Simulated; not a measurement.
# KLuW₂O₈: field gradients at two levels of theory

Cell: a Materials Project structure (computed, not necessarily an observed phase), taken as it stands.

```cif
data_KLuW2O8
_symmetry_space_group_name_H-M 'C2/c'
_symmetry_Int_Tables_number 15
_cell_length_a 11.0168
_cell_length_b 10.4844
_cell_length_c 7.4187
_cell_angle_alpha 90.000
_cell_angle_beta 130.764
_cell_angle_gamma 90.000
loop_
_atom_site_label
_atom_site_type_symbol
_atom_site_symmetry_multiplicity
_atom_site_Wyckoff_symbol
_atom_site_fract_x
_atom_site_fract_y
_atom_site_fract_z
K K 4 e 0.5000 0.2902 0.7500
Lu Lu 4 e 0.5000 0.7232 0.7500
W W 8 f 0.6971 0.9959 0.7104
O9 O 8 f 0.8620 0.1015 0.8029
O13 O 8 f 0.6885 0.0659 0.9418
O17 O 8 f 0.5130 0.8871 0.9577
O21 O 8 f 0.8013 0.1500 0.3865
```

One atom of each set is listed; the run and its k-mesh use a cell of 24 atoms with edges of 7.60, 7.60, 7.42 Å.

First run. Computed with an electronic-structure code: DFT, PBE, plane waves and PAW, scalar-relativistic, 420 eV cutoff, Γ-centred 3×3×4 k-points, Fermi–Dirac smearing 0.02 eV.

```csv
site,V_zz (10²¹ V/m²),η
K,0.66,0.79
Lu,17.22,0.72
W,-14.31,0.78
O9,0.50,0.85
O13,4.34,0.28
O17,-2.08,0.31
O21,-2.65,0.45
```

Second run. The same atoms and settings, except that the functional is r2SCAN and the cutoff is 500 eV.

Question: What does the second run give?

Answer: 

| site | V_zz | η | change of V_zz |
| --- | --- | --- | --- |
| K | 0.66 | 0.88 | 0.00 |
| Lu | 17.72 | 0.72 | +0.50 |
| W | -14.32 | 0.77 | -0.01 |
| O9 | 0.68 | 0.98 | +0.18 |
| O13 | 4.59 | 0.27 | +0.25 |
| O17 | -2.26 | 0.39 | -0.18 |
| O21 | -2.66 | 0.47 | -0.01 |

The largest change of V_zz is on Lu, from 17.22 to 17.72. In per cent, |V_zz| changes by 0 on K, +3 on Lu, 0 on W, 0 to +8 on O (all sites that start above 0.5).

Without spin–orbit coupling the gradients at and beside Lu and W can be off by some per cent, at some sites by more.
For the first run: At this cell the principal stresses reach 5 GPa in size with PBE, which can matter for small gradients. The largest force is 1.2 eV/Å, so the atoms aren't at the calculated equilibrium and relaxing them would move these values.
For the second run: At this cell the r2SCAN pressure is -9 GPa, so with r2SCAN the cell would shrink if it were relaxed. The entry's cell may itself be off. The largest force is 1.6 eV/Å, so the atoms aren't at the calculated equilibrium and relaxing them would move these values.

Time and hardware: of two timed runs behind this (inputs of 24 atoms), the shorter took 88 s of wall time and the longer 2.8 min, on one thread of Arm Neoverse V2. Launch command: `dft run input.yaml --threads 1 --pin off --max-ram 2560MiB --backend cpu --events-out ev --progress --plain --runs-dir out`. The hosts were shared, and the program was a development build.
